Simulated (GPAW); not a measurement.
The system is CoPd3.

```
Pd Co
1.0
     3.85037    0.00000    0.00000
     0.00000    3.85037    0.00000
     0.00000    0.00000    3.85037
Pd Co
3 1
Direct
  0.50000 0.50000 0.00000
  0.50000 0.00000 0.50000
  0.00000 0.50000 0.50000
  0.00000 0.00000 0.00000
```

The cell comes from a database or a generator and needn't be the stable form of this composition.

Base run:

| Property | Result |
| --- | --- |
| Program | GPAW 26.7.0 |
| Functional | PBEsol |
| Potentials or basis | PAW data sets generated in the run's folder for this functional |
| Cutoff | 600 eV |
| Basis | pw |
| k mesh | 6 × 6 × 6 |
| Occupations | fermi-dirac, width 0.05 eV |
| Spin | collinear spin, ferromagnetic start |
| Starting moments | [0.0, 0.0, 0.0, 2.0] μB |

Its results: pressure -7.2 GPa; net moment 2.76 μB per cell; site moments Pd +0.28; Co +1.96 μB.

Task: The run is repeated on the same cell with these changes: hubbard terms from none to Co d U = 3 eV. What comes out?

Result: Pressure -2.0 GPa; net moment 2.86 μB per cell; site moments Pd +0.17; Co +2.36 μB.

Caveats: the U is typed as a test and isn't derived for this compound (some runs).

Wall time of the runs with 4 atoms in the input: PBEsol band structure, 6.7 min; PBEsol+U band structure, 6.8 min. They ran on one thread of Arm Neoverse V2. The times give a sense of scale, and aren't a controlled comparison. The hosts were shared with other jobs, which can slow a run.
